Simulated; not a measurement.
Strain and the gap of BaO (Fm-3m)

A 2-atom cell of BaO started from a crystallographic database, relaxed with r2SCAN in a PAW code. It is cubic, Fm-3m (No. 225); a = 5.544 Å in the conventional setting, 21.30 Å³ an atom. Around Ba lie 6 O at 2.77 Å; around O lie 6 Ba at 2.77 Å.

The axes x, y and z are those of this cell:
```
CELL_PARAMETERS angstrom
0.00000 2.77194 2.77194
2.77194 0.00000 2.77194
2.77194 2.77194 0.00000
ATOMIC_POSITIONS crystal
Ba 0.00000 0.00000 0.00000
O 0.50000 0.50000 0.50000
```

Unstrained: PBE gives a direct gap of 2.050 eV at X. With r2SCAN the gap is 2.376 eV and direct, at X. HSE06 gives a direct gap of 3.322 eV at X. Meshes: PBE 8×8×8, r2SCAN 8×8×8, HSE06 6×6×6. Strains are changes of length per length, and xy shears are angles. After each strain the atoms were relaxed again with r2SCAN within the symmetry that the strain leaves, so tilts or polar shifts that break it weren't tested; points keep the names that they have in the unstrained zone. Calculated for a static, non-magnetic cell.

Changes of the least gap in eV (an overlap counts as a negative gap):
```csv
strain,volume change (%),space group,PBE,r2SCAN,HSE06,G0W0@PBE (mesh),"energy rise, r2SCAN (meV/atom)"
"xy shear, engineering strain (angle) +4.15 %",0.0,Immm,-0.004,-0.003,-0.004,-0.01,4.0
uniaxial -0.66 % along y,-0.7,I4/mmm,-0.063,-0.064,-0.062,-0.07,0.4
"epitaxial +1.14 % in the xy plane, free normal strain -0.80 %",+1.5,I4/mmm,-0.070,-0.074,-0.066,-0.08,2.4
isotropic -4.88 % on every length,-13.9,Fm-3m,-0.626,-0.631,-0.646,-0.70,129.2
```
Unstrained, G0W0@PBE with 177 empty bands, a screening cutoff of 150 eV and a 4×4×4 mesh gives 3.17 eV on its mesh; the band count follows the volume. The G0W0 figures hold for the stated bands, cutoff and mesh and aren't extrapolated.

Xy shear, engineering strain (angle) +4.15 %. HSE06: the gap goes from 3.322 to 3.318 eV (-0.004 eV); the edges move from X to X → X [(1/2, 0, 1/2)]; least and direct gap lie within 0.04 eV, so its kind isn't settled. Stress change with r2SCAN, compression positive: xx -0.01, yy -0.01, zz -0.08, xy -1.44 GPa.

Uniaxial -0.66 % along y, other directions held. HSE06: the gap goes from 3.322 to 3.260 eV (-0.062 eV). Stress change with r2SCAN, compression positive: xx +0.32, yy +0.90, zz +0.32 GPa.

Epitaxial +1.14 % in the xy plane, free normal strain -0.80 %. HSE06: the gap goes from 3.322 to 3.256 eV (-0.066 eV). Stress change with r2SCAN, compression positive: xx -1.52, yy -1.52, zz 0.00 GPa.

Isotropic -4.88 % on every length. HSE06: the gap goes from 3.322 to 2.676 eV (-0.646 eV). Stress change with r2SCAN, compression positive: xx +16.00, yy +16.00, zz +16.00 GPa. For HSE06, dE_g/d ln V = 4.3 eV over this step.

Spin-orbit coupling is left out.

The meshes of the hybrids are coarse, so their gaps aren't converged to the digits shown.

Timing: 20 timed runs behind this (inputs of 2 atoms) took 0.61 to 46 s of wall time each (median 4.3 s), on 4 threads of Arm Neoverse V1. For example: PBE single point (5 runs), 0.61 to 1.4 s each; r2SCAN single point (5 runs), 1.2 to 2.8 s each; HSE06 single point (5 runs), 23 to 46 s each. Launch command: `dft run input.yaml --threads 4 --pin off --max-ram 5529MiB --backend cpu --events-out ev --progress --plain --runs-dir out`. This isn't a like-for-like benchmark. The hosts were shared, so the times are rough. The program was a development build.
